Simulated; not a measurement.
LuBi: strain and displacement

```
CELL_PARAMETERS angstrom
0.00000 3.10197 3.10197
3.10197 0.00000 3.10197
3.10197 3.10197 0.00000
ATOMIC_POSITIONS crystal
Lu 0.50000 0.50000 0.50000
Bi 0.00000 0.00000 0.00000
```

Atoms are numbered in the order listed.

Structure from Materials Project entry mp-568059 (possibly hypothetical), not relaxed further.

No spin–orbit coupling, which matters for the heavy atoms here.

Theory: DFT, LDA, all-electron LAPW, scalar-relativistic.

Sampling and basis: a Γ-centred 9×9×9 k mesh, Fermi–Dirac smearing of 0.05 eV, basis error target 0.5 meV/atom, no spin polarisation.

The unchanged cell is at -4.00 GPa.

In a metal, stresses and small energies carry noise from the k mesh.

x, y and z are the Cartesian axes of the cell as listed; fractional coordinates follow a strain, and an engineering shear is twice the off-diagonal strain component.

Problem. One change gave: energy change +21 meV/atom; stress change (xx, yy, zz, yz, xz, xy) 2.33, 2.33, -3.20, 0.00, 0.00, 0.00 GPa, compression positive. Which change was it?
A. atom 1 (Lu) moved by (0.0000, 0.0000, 0.0500) Å
B. z strained by -2 % at fixed volume
C. z strained by +4 % at fixed volume

Solution. C. For z strained by -2 % at fixed volume: energy change +6 meV/atom; stress change (xx, yy, zz, yz, xz, xy) -0.98, -0.98, 2.36, 0.00, 0.00, 0.00 GPa, compression positive. For atom 1 (Lu) moved by (0.0000, 0.0000, 0.0500) Å: energy change +3 meV/atom; stress change (xx, yy, zz, yz, xz, xy) 0.00, 0.00, 0.17, 0.00, 0.00, 0.00 GPa, compression positive; change of the force on Lu1 (0.000, 0.000, -0.206) eV/Å.

Problem. What force constant does this one finite step give for Lu1 along its displacement (all its periodic images move with it)?

Solution. k = −ΔF·u/|u|² = 4.12 eV/Å², so the force pulls the atom back.

Time and hardware: 4 timed runs behind this (inputs of 2 atoms) took 23 to 32 s of wall time each, on one thread of Arm Neoverse V2 (where recorded). Launch command of the longest: `dft run input.yaml --threads 1 --pin off --max-ram 2048MiB --backend cpu --events-out ev --progress --plain --runs-dir out`. Some hosts were shared with other jobs. The program was a development build.
